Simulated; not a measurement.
CrBr2:

```
CELL_PARAMETERS angstrom
3.74467 -1.83106 0.00000
3.74467 1.83106 0.00000
-0.72685 0.00000 6.46595
ATOMIC_POSITIONS crystal
Br 0.35423 0.35423 0.76677
Br 0.64577 0.64577 0.23323
Cr 0.00000 0.00000 0.00000
```

The cell is a database's computed one.

Base run:

```yaml
Program: an electronic-structure code
Functional: PBE
Potentials_or_basis: built-in PAW
Cutoff: "420 eV (not typed: the program's choice for these potentials)"
k_mesh: 8 × 8 × 4
Occupations: gaussian, width 0.03 eV
Spin: collinear spin, ferromagnetic start
Starting_moments: "[0.0, 0.0, 3.0] μB"
```

Its results: band gap on the k mesh 0.51 eV, indirect (least direct gap 0.71 eV); pressure -0.2 GPa; net moment 4.00 μB per cell; site moments Br -0.02; Cr +3.51 μB; largest force 0.137 eV/Å.

After a change of settings the same cell gave: band gap on the k mesh 0.26 eV, indirect (least direct gap 0.47 eV); pressure -4.2 GPa; net moment 4.00 μB per cell; site moments Br -0.01; Cr +3.49 μB; largest force 0.581 eV/Å. Which change was it?
A. functional from PBE to RPBE; occupations from gaussian, width 0.03 eV to fermi-dirac, width 0.05 eV
B. functional from PBE to PBEsol; occupations from gaussian, width 0.03 eV to gaussian, width 0.1 eV
C. functional from PBE to LDA; occupations from gaussian, width 0.03 eV to gaussian, width 0.02 eV

C.

Caveats: this functional lacks dispersion, which binds the layers, so the pressure and a relaxed spacing across them are unreliable (some runs); the PAW data sets come from PBE, with cores solved anew for the run's functional, which leaves a small shift of forces and pressure (some runs).

Timing: 5 timed runs behind this (inputs of 3 atoms) took 6.5 s to 2 min of wall time each (median 7.6 s), on 2 threads of various Intel Xeon processors. Of these: PBEsol single point, 6.5 s; PBE single point, 6.5 s; LDA single point, 7.6 s; RPBE band structure, 9.2 s. Launch command: `dft run input.yaml --threads 2 --pin off --max-ram 5632MiB --backend cpu --events-out ev --progress --plain --runs-dir out`. This isn't a like-for-like benchmark. The hosts were shared, and the program was a development build.
